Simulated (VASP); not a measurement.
The numbers below are computed, except where a source is named.
# Change of the density on joining parts: plain input against converged settings

Plain means here: program defaults but ENCUT = 400, k points 0.5 per Å apart. The error is the difference from a run with the tightest settings of the same material. Wanted: electrons moved within 0.01 per cell; change half way within 0.002 e/Å³.

| Material | Functional | Electrons moved: error (per cell) | Change half way: error (e/Å³) | Worst error over its tolerance |
|---|---|---|---|---|
| SnO (P4/nmm) | LDA | 0.003 | 0.0004 | 0.29 |
| BaTiO₃ (Pm-3m) | PBE | 0.005 | 0.0010 | 0.51 |
| Bi₂Se₃ (R-3m) | PBE | 0.015 | 0.0007 | 1.5 |
| InP (F-43m) | PBE | 0.024 | 0.0021 | 2.4 |
| MgO (Fm-3m) | PBE | 0.009 | 0.0018 | 0.92 |
| Bi₂Te₃ (R-3m) | PBE | 0.022 | 0.0004 | 2.2 |
| SnS₂ (P-3m1) | PBE | 0.017 | 0.0097 | 4.8 |
| PtSe₂ (P-3m1) | PBEsol | 0.038 | 0.0029 | 3.8 |
| SnSe₂ (P-3m1) | PBEsol | 0.030 | 0.0085 | 4.2 |
| ZnS (F-43m) | PBE | 0.004 | 0.0003 | 0.43 |

6 of the 10 plain inputs miss the tolerance; the largest miss is SnS₂ (P-3m1), at 4.8 times it.

Wall times: LDA relaxation (4 atoms), 2.6 min on 4 MPI ranks; PBEsol relaxation (2 runs, 3 atoms), 2.8 to 3.3 min each on 4 MPI ranks; PBE relaxation (7 runs, 2 to 5 atoms), 3.1 min to 2.1 h each on 2 to 4 MPI ranks. They ran on various AMD EPYC and Intel Xeon processors. Each time covers all that its run computed. The hosts were shared with other jobs.
